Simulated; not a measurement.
**Te: the effect of functional**

Crystal: Te.

```
CELL_PARAMETERS angstrom
2.30590 1.33131 1.69095
-2.30590 1.33131 1.69095
0.00000 -2.66263 1.69095
ATOMIC_POSITIONS crystal
Te 0.50000 0.50000 0.50000
```

This isn't the form of Te at room conditions, which is trigonal, of chains.

Alike in all runs:

- Program: an electronic-structure code
- Task: band structure
- Potentials or basis: all-electron LAPW, scalar-relativistic
- Cutoff: 179 eV (chosen from the basis error)
- Basis error allowed: 0.001 eV/atom
- k mesh: 9 × 9 × 9
- Occupations: fermi-dirac, width 0.05 eV
- Spin: no spin polarisation

```csv
functional,pressure (GPa)
PBEsol,-0.1
LDA,?
r2SCAN,2.1
```

Problem. What does the run with functional LDA give?

Solution. Pressure -1.1 GPa.

Timing: 3 timed runs behind this needed 5.7 to 7.3 s of wall time each, on one thread of Intel Xeon Platinum 8488C (Sapphire Rapids). The hosts were shared with other jobs. The program was a development build.
